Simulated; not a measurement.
# Calculated electric field gradients for LaSb₁₂Os₄

The cell is a Materials Project structure (computed, not necessarily an observed phase).

```cif
data_LaSb12Os4
_symmetry_space_group_name_H-M 'Im-3'
_symmetry_Int_Tables_number 204
_cell_length_a 9.3662
_cell_length_b 9.3662
_cell_length_c 9.3662
_cell_angle_alpha 90.000
_cell_angle_beta 90.000
_cell_angle_gamma 90.000
loop_
_atom_site_label
_atom_site_type_symbol
_atom_site_symmetry_multiplicity
_atom_site_Wyckoff_symbol
_atom_site_fract_x
_atom_site_fract_y
_atom_site_fract_z
La La 2 a 0.0000 0.0000 0.0000
Sb Sb 24 g 0.1574 0.3404 0.0000
Os Os 8 c 0.2500 0.2500 0.7500
```

One atom of each set is listed; the run and its k-mesh use a cell of 17 atoms with edges of 8.11, 8.11, 8.11 Å.

Computed with an electronic-structure code: DFT, PBE, plane waves and PAW, scalar-relativistic, 420 eV cutoff, Γ-centred 5×5×5 k-points, Fermi–Dirac smearing 0.05 eV.

Conventions: |V_zz| ≥ |V_yy| ≥ |V_xx|, η = (V_xx − V_yy)/V_zz, C_Q = eQV_zz/h.

139La: I = 7/2, Q = 206.0 mb; ¹²³Sb: I = 7/2, Q = -692.0 mb; ¹⁸⁹Os: I = 3/2, Q = 856.0 mb. Q values from Pyykkö, Mol. Phys. 116, 1328 (2018).

```
site  atoms                          first shell  V_xx, V_yy, V_zz (10²¹ V/m²)     η  C_Q (MHz)
  La      1                      12 Sb at 3.51 Å              0.00, 0.00, 0.00     –          0
  Sb     12  2 Os at 2.64 Å, 2 Sb at 2.95–2.99 Å           5.83, 14.15, -19.98  0.42        334
  Os      4                       6 Sb at 2.64 Å           -5.81, -5.81, 11.62  0.00        241
```

An axis of threefold or higher order runs through Os, so V_zz lies along it and η is zero. La sits on a cubic site, where every gradient vanishes.

The run finds no gap above 0.1 eV (a metal, or nearly one), so the gradients can move by 10 % or more with the k-mesh. Spin–orbit coupling is left out, which by the program's warning shifts gradients at and beside heavy atoms such as Os by some per cent, and by up to a factor of two. With these PAW files V_zz is typically within 2 to 3 % of all-electron values, but misses above 10 % occur on Sb.

The run behind this (17 atoms in its input) needed 85 s of wall time on one thread of Arm Neoverse V2. Command: `dft run input.yaml --threads 1 --pin off --max-ram 2560MiB --backend cpu --events-out ev --progress --plain --runs-dir out`. The host was shared, so the time is rough. The program was a development build.
